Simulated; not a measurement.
## In2HgS4: reading a single point

```
Hg In S
1.0
     0.00000    5.43415    5.43415
     5.43415    0.00000    5.43415
     5.43415    5.43415    0.00000
Hg In S
2 4 8
Direct
  0.00000 0.00000 0.00000
  0.25000 0.25000 0.25000
  0.62500 0.62500 0.62500
  0.12500 0.62500 0.62500
  0.62500 0.62500 0.12500
  0.62500 0.12500 0.62500
  0.38800 0.38800 0.38800
  0.41400 0.86200 0.86200
  0.38800 0.38800 0.83600
  0.86200 0.41400 0.86200
  0.83600 0.38800 0.38800
  0.86200 0.86200 0.86200
  0.38800 0.83600 0.38800
  0.86200 0.86200 0.41400
```

Level: r2SCAN, no spin polarisation; 500 eV; 4×4×4 Γ-centred mesh; fermi-dirac occupations (width 0.1 eV); the program, fixed geometry.

Q: Is there a gap, and of what kind?

A: The gap is 1.06 eV, indirect (the least direct gap found is 1.27 eV). A semilocal functional usually gives too small a gap.

Q: Is the cell too large or too small?

A: The pressure is 2.7 GPa (compression positive), so with the atoms held at these fractions the cell would first expand; the forces are large, so a full relaxation may end otherwise.

Q: Is it stable against the elements?

A: -0.63 eV an atom against the elements' usual phases (free molecules for gases, crystals otherwise, with no correction for O₂ or N₂), so it is bound against them; other compounds may still compete. Relaxing would lower it.

Q: Which atom feels the largest force, and which way?

A: The largest is on S7 (and as large on other atoms): 0.91 eV/Å, components (-0.52, -0.52, -0.52). It makes 121° with the line to a nearest neighbour, In4 at 2.58 Å.

Q: What is the character of the valence top and the conduction bottom?

A: Within 0.7 eV of the edges, the states project mainly on S p (92 %) below the gap and on Hg s (41 %), S s (23 %) and In s (16 %) above it.

Q: Give the Bader charges.

A: Bader charges in e: In +1.48, Hg +0.63, S -0.90. In the mean In gives up most and S takes most.

Q: Describe some of the short contacts.

A: In–S at 2.58 Å: least valence density 0.39 e/Å³ and ELF 0.31 there. Hg–S at 2.60 Å: least valence density 0.41 e/Å³ and ELF 0.29 there. Both are smooth PAW fields, read partly inside the augmentation spheres.

Origin: a database entry at a rescaled volume. Caveats: no spin-orbit coupling, which can shift this gap by tenths of an eV.

Timing: the run behind this (14 atoms in its input) took 3.3 min on one thread (processor not recorded). The program was a development build.
